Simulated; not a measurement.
**Bands of KF**

```xyz
2
Lattice="0.0000 2.6544 2.6544 2.6544 0.0000 2.6544 2.6544 2.6544 0.0000" Properties=species:S:1:pos:R:3 pbc="T T T"
K     0.0000    0.0000    0.0000
F     2.6544    2.6544    2.6544
```

Atom numbers follow the list: K1, F2.

The cell is the one relaxed in the Materials Project (mp-463), not relaxed further here; entries there can be hypothetical.

These are results of an electronic-structure code, DFT, r2SCAN, all-electron LAPW, scalar-relativistic, not measurements.

Numerical set-up: a Γ-centred 9×9×9 k mesh, Fermi–Dirac smearing of 0.02 eV, basis error target 0.25 meV/atom, no spin polarisation.

Points in fractions of the reciprocal vectors of this cell: Γ (0, 0, 0), X (0.5, 0, 0.5), U (0.625, 0.25, 0.625), K (0.375, 0.375, 0.75), L (0.5, 0.5, 0.5), W (0.5, 0.25, 0.75). The path joins them by straight lines in the order Γ–X–U–K–Γ–L–W–X; legs that retrace an earlier one aren't tabulated. Energies are in eV from the top of the valence band.

List the levels at K between -5 and 5 eV.

-0.33, -0.19, -0.18.

List the levels at Γ between -5 and 5 eV.

0.00 (×3).

List the levels at L between -5 and 5 eV.

-0.78, -0.35 (×2).

What is the band gap?

6.94 eV, direct at Γ.

Kohn–Sham gaps of semilocal functionals usually fall short of measured ones.

The run behind this (2 atoms in its input) took 12 s of wall time on one thread (processor not recorded). The program was a development build.
